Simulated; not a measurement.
A plane-wave DFT run (scalar-relativistic PAW potentials unless the input names others): input and command.

```yaml
crystal:
  lattice:
    - [1.5994260774, 0.9234290764, 7.7548432223]
    - [-1.5994260774, 0.9234290764, 7.7548432223]
    - [0.0, -1.8468581527, 7.7548432223]
  atoms:
    - { symbol: Hf, position: [0.779527405, 0.779527405, 0.779527405] }
    - { symbol: Hf, position: [0.220472595, 0.220472595, 0.220472595] }
    - { symbol: Hf, position: [0.0, 0.0, 0.0] }
    - { symbol: "N", position: [0.6113299878, 0.6113299878, 0.6113299878] }
    - { symbol: "N", position: [0.3886700122, 0.3886700122, 0.3886700122] }
basis:
  ecutwfc: 420
  ecutrho_ratio: 2
kpoints:
  mp_grid: { grid: [12, 12, 12] }
hamiltonian:
  xc: pbe
scf:
  occupations: { method: gaussian, width: 0.1 }
  max_iter: 100
output:
  forces: true
  eigenvalues: true
  stress: true
```

```bash
dft run input.yaml --threads 1 --pin off --max-ram 2560MiB --backend cpu --events-out ev --progress --plain --runs-dir out
```

Abridged log:
```
Warning: basis.ecutrho_ratio = 2 (ecutrho = 840 eV) is below the records' recommended 1680 eV
settings of this run that can trade accuracy for cost: basis.ecutrho_ratio < 4. Do not mix this run's numbers with those of runs without the same settings; the input reference describes each key
Pseudopotentials: kind: paw
Pseudopotential: Hf, paw, valence charge 26, recommended cutoff 420 eV (normal)
Pseudopotential: N, paw, valence charge 5, recommended cutoff 420 eV (normal)
Functional definition: PBE
Crystal: 5 atoms, lattice volume = 68.721 Å³
Basis set: ecut = 420 eV, 1351 PW (Γ), FFT grids on a1−a3, a2−a3, a3, exchange–correlation on 40×40×96 points (8 copies of the dense FFT grid, shifted against one another)
Bands: 53, of which v1, the nominal top of the filled ones, is band 44 counted from 1 (43 counted from 0)
Symmetry: 12 space group operations
Space group: R-3m (ITA 166), of the structure as read, at distance tolerance 4.1e-5 Å
k-points: 189 of 1728
Initial density: superposition of atomic densities (neutral atoms: chi_scale 0, normalization atom), corrected by the library's trained network
Initial wavefunctions: pseudopotential atomic-orbital guess
Functional: x = pbe(κ = 0.804, μ = 0.21951497), c = pbe(β = 0.06672455)
SCF iter   1: F=—  HF=-47939.169199 eV  |F-HF|=—  |Δ(HF+E_count)|=         —  Δρ=9.12e-3  dr2=3.32e-1  ethr=1.77e-3  ⟨swp⟩=4.7  Hψ=29140  notcnv=0  defer=59
SCF iter   2: F=—  HF=-47939.145882 eV  |F-HF|=—  |Δ(HF+E_count)|=   2.33e-2  Δρ=5.30e-3  dr2=1.44e-1  ethr=3.77e-4  ⟨swp⟩=1.0  Hψ=11534  notcnv=0  defer=121
SCF iter   3: F=—  HF=-47939.134250 eV  |F-HF|=—  |Δ(HF+E_count)|=   1.16e-2  Δρ=2.65e-3  dr2=1.36e-2  ethr=1.64e-4  ⟨swp⟩=2.0  Hψ=15835  notcnv=0  defer=121
SCF iter   4: F=—  HF=-47939.127970 eV  |F-HF|=—  |Δ(HF+E_count)|=   6.28e-3  Δρ=1.06e-3  dr2=1.22e-3  ethr=1.55e-5  ⟨swp⟩=2.1  Hψ=15627  notcnv=0  defer=121
SCF iter   5: F=—  HF=-47939.127782 eV  |F-HF|=—  |Δ(HF+E_count)|=   1.88e-4  Δρ=4.99e-4  dr2=4.05e-4  ethr=1.39e-6  ⟨swp⟩=2.0  Hψ=15160  notcnv=0  defer=121
SCF iter   6: F=—  HF=-47939.127654 eV  |F-HF|=—  |Δ(HF+E_count)|=   1.28e-4  Δρ=1.26e-4  dr2=1.86e-5  ethr=4.61e-7  ⟨swp⟩=2.0  Hψ=15142  notcnv=0  defer=121
SCF iter   7: F=—  HF=-47939.127668 eV  |F-HF|=—  |Δ(HF+E_count)|=   1.42e-5  Δρ=9.65e-5  dr2=7.84e-6  ethr=2.11e-8  ⟨swp⟩=2.1  Hψ=18495  notcnv=0  defer=641
SCF iter   8: F=—  HF=-47939.127666 eV  |F-HF|=—  |Δ(HF+E_count)|=   2.61e-6  Δρ=6.36e-5  dr2=2.15e-6  ethr=8.91e-9  ⟨swp⟩=2.0  Hψ=17744  notcnv=0  defer=641
SCF iter   9: F=—  HF=-47939.127665 eV  |F-HF|=—  |Δ(HF+E_count)|=   9.21e-7  Δρ=1.25e-5  dr2=1.67e-7  ethr=2.45e-9  ⟨swp⟩=2.0  Hψ=17494  notcnv=0  defer=641
SCF iter  10: F=-47939.127665 eV  HF=-47939.127665 eV  |F-HF|=1.95e-8  |Δ(HF+E_count)|=   3.16e-8  Δρ=4.79e-6  dr2=2.04e-8  ethr=1.14e-10  ⟨swp⟩=10.7  Hψ=48151  notcnv=0
SCF 1 converged in 10 iterations: F = -47939.127665 eV  dr2 = 2.04e-8
SCF converged after 10 iterations
Free energy (F): -47939.127665 eV
Harris-Foulkes:  -47939.127665 eV  (|F-HF|=1.95e-8)
Internal energy: -47939.121138 eV  (E = F + TS)
E sigma→0 (E₀):  -47939.124402 eV
Entropy (-TS):   -0.006526 eV (-1.305 meV/atom)
Fermi energy:    21.992709 eV
--- Forces (eV/Å), atoms counted from 1 ---
  atom   1  Hf     0.00000000     0.00000000     0.00127801
  atom   2  Hf     0.00000000     0.00000000    -0.00127801
  atom   3  Hf     0.00000000     0.00000000     0.00000000
  atom   4  N      0.00000000     0.00000000     0.00052176
  atom   5  N      0.00000000     0.00000000    -0.00052176
--- Stress (GPa, compression-positive) ---
        5.112435       0.000000       0.000000
        0.000000       5.112435       0.000000
        0.000000       0.000000       4.291354
  P = ⅓ Tr σ = 4.8387 GPa (48.387 kbar)
settings of this run that can trade accuracy for cost: basis.ecutrho_ratio < 4. Do not mix this run's numbers with those of runs without the same settings; the input reference describes each key
```

One setting here is unusual or wrong in general: a density cutoff too low for products of the waves, which reach up to 4 times the waves' cutoff (basis.ecutrho_ratio: not typed → 2). For this cell it did little harm to the result: the run converged in 10 SCF iterations with an energy at zero smearing 0.31 meV/atom below the reference's, pressure 4.84 GPa, largest force 0.001 eV/Å, no gap on the mesh. A reference run on usual settings, whose relaxation ended at this geometry, converged, and the end of its own relaxation has pressure 4.78 GPa, largest force 0.001 eV/Å, no gap on the mesh (its cell was held, or driven to that pressure on purpose).

The run took 30 s on 1 thread of Intel(R) Xeon(R) 6975P-C (Granite Rapids), with other jobs on the host, peak memory 0.8 GiB.